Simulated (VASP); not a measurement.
WO3:

```
W O
1.0
     3.80620    0.00000    0.00000
     0.00000    3.80620    0.00000
     0.00000    0.00000    3.80620
W O
1 3
Direct
  0.00000 0.00000 0.00000
  0.00000 0.00000 0.50000
  0.00000 0.50000 0.00000
  0.50000 0.00000 0.00000
```

The cell comes from a database or a generator and needn't be the stable form of this composition.

```yaml
Program: VASP 6.6.1
Task: relaxation of cell and atoms
Functional: PBE
Potentials_or_basis: VASP PAW PBE potentials, release 64 (W_sv, O)
Cutoff: 600 eV
k_mesh: 8 × 8 × 8
Occupations: gaussian, width 0.02 eV
Spin: no spin polarisation
```

At the start: pressure 5.2 GPa; volume 13.79 Å³/atom.

Q: Where does the relaxation end?

A: Over 3 steps the energy falls by 4.7 meV/atom and the volume is 14.09 Å³/atom (+2.2 %); space group Pm-3m (No. 221, to 0.05 Å).

The path:
| step | energy change (eV) | largest force (eV/Å) | pressure (GPa) | volume (Å³) |
| --- | --- | --- | --- | --- |
| 1 | 0.0000 | 0.0000 | 5.21 | 55.14 |
| 2 | 0.0526 | 0.0000 | -8.97 | 58.80 |
| 3 | -0.0190 | 0.0000 | -0.05 | 56.35 |

Final structure:
```
CELL_PARAMETERS angstrom
3.83387 0.00000 0.00000
0.00000 3.83387 0.00000
0.00000 0.00000 3.83387
ATOMIC_POSITIONS crystal
W 0.00000 0.00000 0.00000
O 0.00000 0.00000 0.50000
O 0.00000 0.50000 0.00000
O 0.50000 0.00000 0.00000
```

Cost: the PBE cell relaxation behind this (4 atoms in its input) needed 40 s of wall time on one MPI rank of Intel Xeon Platinum 8559C (Emerald Rapids). Command: `mpirun -np 1 vasp_std > vasp.out`. The host was shared with other jobs.
